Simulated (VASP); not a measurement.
# Ni (Fm-3m) in VASP: a series of runs

One crystal, Ni, is run at these levels: PBE; tasks: relaxation of cell and atoms.

Program: VASP 6.6.1. These are calculated values, not measurements. Logs are shortened: lines on timing, memory, paths and dates and some standing lists are left out, and cuts for length are marked.

## Step 1: The crystal as given

Symmetry: Fm-3m, No. 225, cubic system. The conventional cell has a = 3.524 Å, b = 3.524 Å, c = 3.524 Å, α = 90.00°, β = 90.00°, γ = 90.00°. Ni (site symmetry m-3m) has 12 Ni at 2.49 Å as nearest neighbours.

## Step 2: Relaxation of cell and atoms, PBE

File INCAR:

```
SYSTEM = Ni
  PREC = Accurate
  ENCUT = 520
  EDIFF = 1E-7
  ISMEAR = 0
  SIGMA = 0.1
  LREAL = .False.
  LASPH = .True.
  NELM = 100
  ALGO = Normal
  ISIF = 3
  LWAVE = .False.
  LCHARG = .False.
  GGA = PE
  IBRION = 2
  NSW = 80
  EDIFFG = -0.002
```

File KPOINTS:

```
regular mesh
0
Gamma
  20 20 20
  0 0 0
```

File POSCAR:

```
Ni
1.0
    0.0000000000      1.7619350000      1.7619350000
    1.7619350000      0.0000000000      1.7619350000
    1.7619350000      1.7619350000      0.0000000000
Ni
1
Direct
    0.0000000000      0.0000000000      0.0000000000
```

Potentials or basis: VASP PAW PBE potentials, release 64 (Ni).

Started as:

```console
> cat potpaw_PBE.64/Ni/POTCAR > POTCAR
> mpirun -np 1 vasp_std > vasp.out
```

OUTCAR:

```text
SYSTEM = Ni
   PREC = Accurate
   ENCUT = 520
   EDIFF = 1E-7
   ISMEAR = 0
   LREAL = .False.
   LASPH = .True.
   NELM = 100
   ISIF = 3
   GGA = PE
   IBRION = 2
   NSW = 80
   EDIFFG = -0.002

 ion  position               nearest neighbor table
   1  0.000  0.000  0.000-

  LATTYP: Found a face centered cubic cell.
 ALAT       =     3.5238700000

  Lattice vectors:

 A1 = (   0.0000000000,   1.7619350000,   1.7619350000)
 A2 = (   1.7619350000,   0.0000000000,   1.7619350000)
 A3 = (   1.7619350000,   1.7619350000,   0.0000000000)

Analysis of symmetry for initial positions (statically):
=====================================================================
 Subroutine PRICEL returns:
 Original cell was already a primitive cell.

 Routine SETGRP: Setting up the symmetry group for a
 face centered cubic supercell.

 Subroutine GETGRP returns: Found 48 space group operations
 (whereof 48 operations were pure point group operations)
 out of a pool of 48 trial point group operations.

The static configuration has the point symmetry O_h .

Analysis of symmetry for dynamics (positions and initial velocities):
=====================================================================
 Subroutine PRICEL returns:
 Original cell was already a primitive cell.

 Routine SETGRP: Setting up the symmetry group for a
 face centered cubic supercell.

 Subroutine GETGRP returns: Found 48 space group operations
 (whereof 48 operations were pure point group operations)
 out of a pool of 48 trial point group operations.

The dynamic configuration has the point symmetry O_h .

 Subroutine INISYM returns: Found 48 space group operations
 (whereof 48 operations are pure point group operations),
 and found     1 'primitive' translations

----------------------------------------------------------------------------------------

                                     Primitive cell

  volume of cell :      10.9396

  direct lattice vectors                    reciprocal lattice vectors
     0.000000000  1.761935000  1.761935000    -0.283778914  0.283778914  0.283778914
     1.761935000  0.000000000  1.761935000     0.283778914 -0.283778914  0.283778914
     1.761935000  1.761935000  0.000000000     0.283778914  0.283778914 -0.283778914

  length of vectors
     2.491752373  2.491752373  2.491752373     0.491519496  0.491519496  0.491519496

  position of ions in fractional coordinates (direct lattice)
     0.000000000  0.000000000  0.000000000

  ion indices of the primitive-cell ions
   primitive index   ion index
                 1           1

----------------------------------------------------------------------------------------

 KPOINTS: regular mesh

Automatic generation of k-mesh.
 Grid dimensions read from file:
 generate k-points for:   20   20   20

 Generating k-lattice:

  Cartesian coordinates                     Fractional coordinates (reciprocal lattice)
    -0.014188946  0.014188946  0.014188946     0.050000000  0.000000000  0.000000000
     0.014188946 -0.014188946  0.014188946     0.000000000  0.050000000  0.000000000
     0.014188946  0.014188946 -0.014188946     0.000000000  0.000000000  0.050000000

  Length of vectors
     0.024575975  0.024575975  0.024575975

  Shift w.r.t. Gamma in fractional coordinates (k-lattice)
     0.000000000  0.000000000  0.000000000

 Subroutine IBZKPT returns following result:
 ===========================================

 Found    256 irreducible k-points:

 Following reciprocal coordinates:
            Coordinates               Weight
  0.000000  0.000000  0.000000      1.000000
  0.050000  0.000000  0.000000      8.000000
  0.100000  0.000000  0.000000      8.000000
  0.150000  0.000000  0.000000      8.000000
  0.200000  0.000000  0.000000      8.000000
  0.250000  0.000000  0.000000      8.000000
[... 16 lines left out ...]
 -0.400000  0.050000  0.000000     24.000000
 -0.350000  0.050000  0.000000     24.000000
 [... further k-points ...]
   k-points           NKPTS =    256   k-points in BZ     NKDIM =    256   number of bands    NBANDS=      9
   number of dos      NEDOS =    301   number of ions     NIONS =      1
   total plane-waves  NPLWV =   8000
   dimension x,y,z NGX =    20 NGY =   20 NGZ =   20
   dimension x,y,z NGXF=    40 NGYF=   40 NGZF=   40
   ions per type =               1
   NGX,Y,Z   is equivalent  to a cutoff of  13.34, 13.34, 13.34 a.u.
   NGXF,Y,Z  is equivalent  to a cutoff of  26.69, 26.69, 26.69 a.u.
 SYSTEM =  Ni
   PREC   = accura    normal or accurate (medium, high low for compatibility)
   ISTART =      0    job   : 0-new  1-cont  2-samecut
   ICHARG =      2    charge: 1-file 2-atom 10-const
   ISPIN  =      1    spin polarized calculation?
   LNONCOLLINEAR =      F non collinear calculations
   LSORBIT =      F    spin-orbit coupling
   LASPH  =      T    aspherical Exc in radial PAW
   ENCUT  =  520.0 eV  38.22 Ry    6.18 a.u.   4.63  4.63  4.63*2*pi/ulx,y,z
   NELM   =    100;   NELMIN=  2; NELMDL= -5     # of ELM steps
   EDIFF  = 0.1E-06   stopping-criterion for ELM
   LREAL  =      F    real-space projection
   EDIFFG = -.2E-02   stopping-criterion for IOM
   NSW    =     80    number of steps for IOM
   IBRION =      2    ionic relax: 0-MD 1-quasi-New 2-CG
   NFREE  =      1    steps in history (QN), initial steepest desc. (CG)
   ISIF   =      3    stress and relaxation
   ISYM   =      2    0-nonsym 1-usesym 2-fastsym
   POTIM  = 0.5000    time-step for ionic-motion
   TEBEG  =    0.0;   TEEND  =   0.0 temperature during run
   PSTRESS=    0.0 pullay stress
   NELECT =      10.0000    total number of electrons
   NUPDOWN=      -1.0000    fix difference up-down
   EMIN   =  10.00;   EMAX   =-10.00  energy-range for DOS
   EFERMI =   0.00;   METHOD = LEGACY
   ISMEAR =     0;   SIGMA  =   0.10  broadening in eV -4-tet -1-fermi 0-gaus
   EFERMI_NEDOS =   21; number of points for ismear=-14 and -15
   IALGO  =     38    algorithm
   IMIX   =      4    mixing-type and parameters
     AMIX     =   0.40;   BMIX     =  1.00
     AMIX_MAG =   1.60;   BMIX_MAG =  1.00
  volume/ion in A,a.u.               =      10.94        73.82
  Fermi-wavevector in a.u.,A,eV,Ry     =   1.588821  3.002436 34.345893  2.524352
  Thomas-Fermi vector in A             =   2.687765
   LORBIT       =      0    0 simple, 1 ext, 2 COOP (PROOUT), +10 PAW based schemes
   GGA     = PE    functional components
   LHFCALC =     F    Hartree Fock is set to
   AEXX    =    0.0000 exact exchange contribution
   IVDW    =     0    specifies the selected vdW correction
   LEPSILON=     F    determine dielectric tensor
   LRPA    =     F    only Hartree local field effects (RPA)
 conjugate gradient relaxation of ions
 non-spin polarized calculation
 Gauss-broadening in eV      SIGMA  =   0.10
  energy-cutoff  :      520.00
  volume of cell :       10.94
 maximum number of plane-waves:       306
   NGX =  9   NGY =  9   NGZ =  9

--------------------------------------- Ionic step        1  -------------------------------------------

 number of electron      10.0000010 magnetization

 Free energy of the ion-electron system (eV)
  ---------------------------------------------------
  ext. energy  EPLUGINS =         0.00000000
  ---------------------------------------------------
  free energy    TOTEN  =        -5.42277243 eV

  energy without entropy =       -5.40352001  energy(sigma->0) =       -5.41314622

------------------------ aborting loop because EDIFF is reached ----------------------------------------

  FORCE on cell =-STRESS in cart. coord.  units (eV):
  Direction    XX          YY          ZZ          XY          YZ          ZX
  --------------------------------------------------------------------------------------
  -------------------------------------------------------------------------------------
  Total       -0.1403242     -0.1403242     -0.1403242     -0.0000000      0.0000000     -0.0000000
  in kB      -20.5515010    -20.5515010    -20.5515010     -0.0000000      0.0000000     -0.0000000
  external PRESSURE =     -20.5515010 kB  Pullay stress =       0.0000000 kB

 VOLUME and BASIS-vectors are now :
 -----------------------------------------------------------------------------
  energy-cutoff  :      520.00
  volume of cell :       10.94
      direct lattice vectors                 reciprocal lattice vectors
     0.000000000  1.761935000  1.761935000    -0.283778914  0.283778914  0.283778914
     1.761935000  0.000000000  1.761935000     0.283778914 -0.283778914  0.283778914
     1.761935000  1.761935000  0.000000000     0.283778914  0.283778914 -0.283778914
[... 36 lines left out ...]
 POSITION                                       TOTAL-FORCE (eV/Angst)
 -----------------------------------------------------------------------------------
      1.75001      1.75001      3.50001        -0.000000      0.000000      0.000000
 -----------------------------------------------------------------------------------
    total drift:                               -0.000000     -0.000000      0.000000

  FREE ENERGIE OF THE ION-ELECTRON SYSTEM (eV)
  ---------------------------------------------------
  free  energy   TOTEN  =        -5.4229191532 eV

  energy  without entropy=       -5.4041353706  energy(sigma->0) =       -5.41352726

--------------------------------------- Ionic step        3  -------------------------------------------

 number of electron      10.0000008 magnetization

 Free energy of the ion-electron system (eV)
  ---------------------------------------------------
  ext. energy  EPLUGINS =         0.00000000
  ---------------------------------------------------
  free energy    TOTEN  =        -5.42354610 eV

  energy without entropy =       -5.40454347  energy(sigma->0) =       -5.41404478

 E-fermi :   9.2549     XC(G=0): -13.2855

 val. band max:        9.2512159267   @ k =  -0.4000   0.3500   0.1000
 cond. band min:       9.2578632749   @ k =  -0.4500   0.3000   0.0000
 fundamental gap:      0.0066473482
 Fermi energy:         9.2548591864

 k-point     1 :       0.0000    0.0000    0.0000
  band No.  band energies     occupation
      1       0.3872      2.00000
      2       7.4002      2.00000
      3       7.4002      2.00000
      4       7.4002      2.00000
      5       8.5062      2.00000
      6       8.5062      2.00000
      7      33.1395      0.00000
      8      37.1152      0.00000
      9      37.1152      0.00000

 k-point     2 :       0.0500    0.0000    0.0000
  band No.  band energies     occupation
      1       0.4856      2.00000
      2       7.3728      2.00000
      3       7.4229      2.00000
      4       7.4229      2.00000
      5       8.4962      2.00000
      6       8.4962      2.00000
      7      32.8654      0.00000
      8      35.7502      0.00000
      9      36.8804      0.00000
[... 253 lines left out ...]
 k-point    24 :      -0.3500    0.0500    0.0000
  band No.  band energies     occupation
      1       4.3644      2.00000
      2       7.4245      2.00000
      3       7.4639      2.00000
      4       7.4849      2.00000
      5       8.9085      2.00000
      6       9.2400      1.16665
      7      18.7628      0.00000
      8      31.1809      0.00000
      9      33.5785      0.00000

 [... further k-points ...]
[... 5 lines left out ...]
  --------------------------------------------------------------------------------------
  -------------------------------------------------------------------------------------
  Total        0.0016640      0.0016640      0.0016640      0.0000000      0.0000000      0.0000000
  in kB        0.2463574      0.2463574      0.2463574      0.0000000      0.0000000      0.0000000
  external PRESSURE =       0.2463574 kB  Pullay stress =       0.0000000 kB

 VOLUME and BASIS-vectors are now :
 -----------------------------------------------------------------------------
  energy-cutoff  :      520.00
  volume of cell :       10.82
      direct lattice vectors                 reciprocal lattice vectors
    -0.000000000  1.755586321  1.755586321    -0.284805135  0.284805135  0.284805135
     1.755586321  0.000000000  1.755586321     0.284805135 -0.284805135  0.284805135
     1.755586321  1.755586321 -0.000000000     0.284805135  0.284805135 -0.284805135

 POSITION                                       TOTAL-FORCE (eV/Angst)
 -----------------------------------------------------------------------------------
      0.00000      0.00000     -0.00000         0.000000     -0.000000     -0.000000
 -----------------------------------------------------------------------------------
    total drift:                               -0.000000     -0.000000     -0.000000

  FREE ENERGIE OF THE ION-ELECTRON SYSTEM (eV)
  ---------------------------------------------------
  free  energy   TOTEN  =        -5.4235460959 eV

  energy  without entropy=       -5.4045434719  energy(sigma->0) =       -5.41404478

 reached required accuracy - stopping structural energy minimisation
```

Wall time 2 min (1 thread of AMD EPYC 7R43 (Zen 3), shared host); peak memory 0.11 GiB.

Results:

| Property | Result |
| --- | --- |
| Free energy | -5.4235 eV |
| Relaxed volume | 10.82 Å³/atom |
| Relaxed cell | a = 2.483 Å, b = 2.483 Å, c = 2.483 Å, α = 60.00°, β = 60.00°, γ = 60.00° |
| Space group after relaxing (to 0.05 Å) | Fm-3m (No. 225) |
| Energy gained by relaxing | 0.8 meV/atom |
| Ionic steps | 3 |
| Pressure after relaxing | 0.0 GPa |
| Band gap on the k mesh | none (metal or under the smearing width) |

The path:
| step | energy change (eV) | largest force (eV/Å) | pressure (GPa) | volume (Å³) |
| --- | --- | --- | --- | --- |
| 1 | 0.0000 | 0.0000 | -2.06 | 10.94 |
| 2 | -0.0001 | 0.0000 | 1.98 | 10.72 |
| 3 | -0.0008 | 0.0000 | 0.02 | 10.82 |

Final structure:
```
Ni
1.0
     0.00000    1.75559    1.75559
     1.75559    0.00000    1.75559
     1.75559    1.75559    0.00000
Ni
1
Direct
  0.00000 0.00000 0.00000
```

Levels at points of the mesh, in eV from the Fermi level:
```csv
k point,band 3,band 4,band 5,band 6,band 7,band 8
"(0.00, 0.00, 0.00)",-1.85,-1.85,-0.75,-0.75,23.88,27.86
"(0.50, 0.00, 0.00)",-1.90,-0.14,-0.01,-0.01,6.12,22.38
"(0.50, 0.50, 0.00)",-0.02,0.18,0.18,2.63,9.59,15.08
```

Caveat: the run has no spin polarisation.

## Step 3: Relaxation of cell and atoms, PBE

This run uses another cell than the first one, of 10.82 Å³/atom, 0.989 times its volume.

INCAR is that of step 2.

KPOINTS is that of step 2.

File POSCAR:

```
Ni                                      
1.0
   -0.0000000000      1.7555863214      1.7555863214
    1.7555863214      0.0000000000      1.7555863214
    1.7555863214      1.7555863214     -0.0000000000
  Ni            
     1
Direct
     0.0000000000000000    0.0000000000000000    0.0000000000000000
```

Potentials or basis: VASP PAW PBE potentials, release 64 (Ni).

Started as:

```console
> cat potpaw_PBE.64/Ni/POTCAR > POTCAR
> mpirun -np 1 vasp_std > vasp.out
```

OUTCAR:

```text
SYSTEM = Ni
   PREC = Accurate
   ENCUT = 520
   EDIFF = 1E-7
   ISMEAR = 0
   LREAL = .False.
   LASPH = .True.
   NELM = 100
   ISIF = 3
   GGA = PE
   IBRION = 2
   NSW = 80
   EDIFFG = -0.002

 ion  position               nearest neighbor table
   1  0.000  0.000  0.000-

  LATTYP: Found a face centered cubic cell.
 ALAT       =     3.5111726428

  Lattice vectors:

 A1 = (   0.0000000000,   1.7555863214,   1.7555863214)
 A2 = (   1.7555863214,   0.0000000000,   1.7555863214)
 A3 = (   1.7555863214,   1.7555863214,   0.0000000000)

Analysis of symmetry for initial positions (statically):
=====================================================================
 Subroutine PRICEL returns:
 Original cell was already a primitive cell.
[... 248 lines left out ...]

  energy without entropy =       -5.40453493  energy(sigma->0) =       -5.41403865

 E-fermi :   9.2517     XC(G=0): -13.2843

 val. band max:        9.2480902423   @ k =  -0.4000   0.3500   0.1000
 cond. band min:       9.2547348637   @ k =  -0.4500   0.3000   0.0000
 fundamental gap:      0.0066446213
 Fermi energy:         9.2517392889

 k-point     1 :       0.0000    0.0000    0.0000
  band No.  band energies     occupation
      1       0.3857      2.00000
      2       7.3976      2.00000
      3       7.3976      2.00000
      4       7.3976      2.00000
      5       8.5033      2.00000
      6       8.5033      2.00000
      7      33.1346      0.00000
      8      37.1087      0.00000
      9      37.1087      0.00000
[... 265 lines left out ...]
 k-point    24 :      -0.3500    0.0500    0.0000
  band No.  band energies     occupation
      1       4.3624      2.00000
      2       7.4220      2.00000
      3       7.4614      2.00000
      4       7.4823      2.00000
      5       8.9055      2.00000
      6       9.2369      1.16651
      7      18.7580      0.00000
      8      31.1755      0.00000
      9      33.5724      0.00000

 [... further k-points ...]
[... 5 lines left out ...]
  --------------------------------------------------------------------------------------
  -------------------------------------------------------------------------------------
  Total       -0.0010207     -0.0010207     -0.0010207     -0.0000000     -0.0000000      0.0000000
  in kB       -0.1510897     -0.1510897     -0.1510897     -0.0000000     -0.0000000      0.0000000
  external PRESSURE =      -0.1510897 kB  Pullay stress =       0.0000000 kB
[... 16 lines left out ...]
  FREE ENERGIE OF THE ION-ELECTRON SYSTEM (eV)
  ---------------------------------------------------
  free  energy   TOTEN  =        -5.4235423790 eV

  energy  without entropy=       -5.4045349301  energy(sigma->0) =       -5.41403865

 reached required accuracy - stopping structural energy minimisation
```

OSZICAR:

```text
N       E                     dE             d eps       ncg     rms          rms(c)
DAV:   1     0.230016089476E+02    0.23002E+02   -0.51609E+03  4744   0.152E+03
DAV:   2    -0.604118380189E+01   -0.29043E+02   -0.28089E+02  4667   0.167E+02
DAV:   3    -0.646438377465E+01   -0.42320E+00   -0.41910E+00  5314   0.269E+01
DAV:   4    -0.646849464173E+01   -0.41109E-02   -0.41100E-02  5351   0.229E+00
[... 17 lines left out ...]
DAV:   1    -0.542355815599E+01   -0.17196E-04   -0.26073E-04  4797   0.274E-01    0.339E-02
DAV:   2    -0.542354838661E+01    0.97694E-05   -0.26438E-04  4829   0.243E-01    0.177E-02
DAV:   3    -0.542354284375E+01    0.55429E-05   -0.43049E-05  4776   0.103E-01    0.465E-03
DAV:   4    -0.542354242451E+01    0.41924E-06   -0.61490E-07  4957   0.613E-03    0.676E-04
DAV:   5    -0.542354237903E+01    0.45481E-07   -0.61240E-09  2353   0.916E-04
   3 F= -.54235424E+01 E0= -.54140387E+01  d E =-.179521E-07
```

Wall time 97 s (1 thread of AMD EPYC 7R43 (Zen 3), shared host); peak memory 0.1 GiB.

Results:

```
Free energy                            : -5.4235 eV
Relaxed volume                         : 10.82 Å³/atom
Relaxed cell                           : a = 2.483 Å, b = 2.483 Å, c = 2.483 Å, α = 60.00°, β = 60.00°, γ = 60.00°
Space group after relaxing (to 0.05 Å) : Fm-3m (No. 225)
Energy gained by relaxing              : 0.0 meV/atom
Ionic steps                            : 3
Pressure after relaxing                : 0.0 GPa
Band gap on the k mesh                 : none (metal or under the smearing width)
```

Final structure:
```
CELL_PARAMETERS angstrom
0.00000 1.75571 1.75571
1.75571 0.00000 1.75571
1.75571 1.75571 0.00000
ATOMIC_POSITIONS crystal
Ni 0.00000 0.00000 0.00000
```

Levels at points of the mesh, in eV from the Fermi level:
```
           k point  band 3  band 4  band 5  band 6  band 7  band 8
(0.00, 0.00, 0.00)   -1.85   -1.85   -0.75   -0.75   23.88   27.86
(0.50, 0.00, 0.00)   -1.90   -0.14   -0.01   -0.01    6.12   22.38
(0.50, 0.50, 0.00)   -0.02    0.18    0.18    2.63    9.59   15.08
```

Caveat: the run has no spin polarisation.
